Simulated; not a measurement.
# A series in volume scale on Bi

Periodic Kohn-Sham DFT of a crystal at fixed atoms, scaled to volume_scale times the given cell; pressure positive in compression, energy less spherical unpolarised free atoms, largest_vzz the field gradient of largest size among the nuclei. The results are calculated, by an electronic-structure code.

The cell before it is scaled or strained (space group C2/m, No. 12):
```
Bi
1.0
      3.3363    -3.0554     0.0000
      3.3363     3.0554     0.0000
     -1.1510     0.0000     3.0929
Bi
2
Direct
  0.25180 0.25180 0.14900
  0.74820 0.74820 0.85100
```

Settings of every row: method frozen-core PAW; functional PBE; relativity scalar; k mesh 8x8x11; filling fermi-dirac; smearing width 0.05 eV; wave cutoff 420 eV; paw set soft_2.

Atom start moment: 0 on all atoms.

Limits: field gradient without spin-orbit coupling on heavy atoms; no gap: field gradients move with the k mesh; no spin-orbit coupling on heavy atoms.

```
row  volume scale  V (Å³/atom)  largest V_zz (1e21 V/m^2)  pressure (GPa)
  1          0.94       29.636                    -12.296           8.807
  2          0.96       30.267                    -12.357           7.057
  3          0.98       30.898                    -12.394           5.486
  4          0.99       31.213                    -12.405           4.761
  5             1       31.528                    -12.411           4.074
  6          1.01       31.843                    -12.413           3.423
  7          1.02       32.159                          ?               ?
  8          1.04       32.789                    -12.402           1.666
```

Question: what largest V_zz and pressure should row 7 give?

Worked fit of largest V_zz. Take t = volume scale − 0.99. The shown rows have t = -0.05, -0.03, -0.01, 0, 0.01, 0.02, 0.05. Least squares give largest V_zz = −12.4046 − 1.022 × t + 22.11 × t² 1e21 V/m^2; a straight line predicts inner rows, each left out in turn, worse (root mean square 0.018 against 0.003 1e21 V/m^2). The rows lie off it by 0.002, -0.003, -0.002, 0.000, 0.002, 0.003, -0.002, a smooth pattern that one more power would take up: the form is only approximate. The withheld row has t = 0.03, so the fit gives −12.4046 − 1.022 × (0.03) + 22.11 × (0.03)² = -12.415 1e21 V/m^2.

The calculation gave -12.411 1e21 V/m^2. The fit lies 0.004 1e21 V/m^2 (3.4 % of the column's range) below it; its largest miss of a shown row is 0.003 1e21 V/m^2.

Worked fit of pressure. Take u = (V_r/V)^(2/3) − 1 with V_r = 31.213 Å³ an atom, which is twice the finite (Eulerian) strain; such expansions in the strain, on which the Birch-Murnaghan equation of state is built, carry the rest volume and the bulk modulus. The shown rows have u = 0.03517, 0.02073, 0.00679, 0, -0.00667, -0.01323, -0.03231. Least squares give pressure = 4.7606 + 104.822 × u + 285.02 × u² + 162 × u³ GPa; a parabola predicts inner rows, each left out in turn, worse (root mean square 0.0018 against 0.00078 GPa). All shown rows lie on it to the printed digit. The withheld row has u = -0.01971, so the fit gives 4.7606 + 104.822 × (-0.01971) + 285.02 × (-0.01971)² + 162 × (-0.01971)³ = 2.804 GPa.

The calculation gave 2.806 GPa. The fit lies 0.002 GPa (0.028 % of the column's range) below it; its largest miss of a shown row is 0.000 GPa.

Cost: 8 timed runs behind this (inputs of 2 atoms) needed 11 to 26 s of wall time each (median 14 s), on one thread of Intel Xeon Platinum 8375C (Ice Lake) or Intel Xeon Platinum 8488C (Sapphire Rapids). Launch command: `dft run input.yaml --threads 1 --pin off --max-ram 3072MiB --backend cpu --events-out ev --progress --plain --runs-dir out`. The hosts were shared, so the times are rough. The program was a development build.
